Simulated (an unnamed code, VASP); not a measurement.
**H4C in VASP and in the unnamed code**

```xyz
5
Lattice="-2.3116 2.3116 2.3116 2.3116 -2.3116 2.3116 2.3116 2.3116 -2.3116" Properties=species:S:1:pos:R:3 pbc="T T T"
H     1.6794    1.6794   -1.6794
H    -1.6794    1.6794    1.6794
H     1.6794   -1.6794    1.6794
H     0.6321    0.6321    0.6321
C     0.0000    0.0000    0.0000
```

Alike in both runs: functional PBE; dispersion D3(BJ); k mesh 6 × 6 × 6; occupations gaussian, width 0.02 eV; no spin polarisation.

The unnamed code relaxed the structure, and its values are those at the end. VASP's run is a single point on that final structure, the one shown.

|  | VASP | unnamed code |
| --- | --- | --- |
| version | VASP 6.6.1 | unnamed code |
| potentials or method | VASP PAW PBE potentials, release 64 (H, C) | scalar-relativistic, plane waves, PAW |
| plane-wave cutoff (eV) | 520 | 420 |
| valence electrons in the cell | 8 | 8 |

|  | VASP | unnamed code | unnamed code less VASP |
| --- | --- | --- | --- |
| gap on the k mesh at the Fermi level (eV) | 7.82 | 7.82 | +0.001 |
| least direct gap on the mesh (eV) | 7.82 | 7.82 | +0.001 |
| pressure (GPa) | -0.1 | 0.0 | +0.10 |
| rms of the force components (eV/Å) | 0.015 | 0.004 | -0.0115 |

Cost of the runs:

- unnamed code: 12 s of wall time on 1 thread of an Arm Neoverse V2, started by `dft run input.yaml --threads 1 --pin off --max-ram 2048MiB --backend cpu --events-out ev --progress --plain --runs-dir out`.

Each time is that of a single run on a shared host, so it is rough. The unnamed code's time covers its whole relaxation, of 12 steps. The unnamed code was a development build. These times show the scale of the cost.
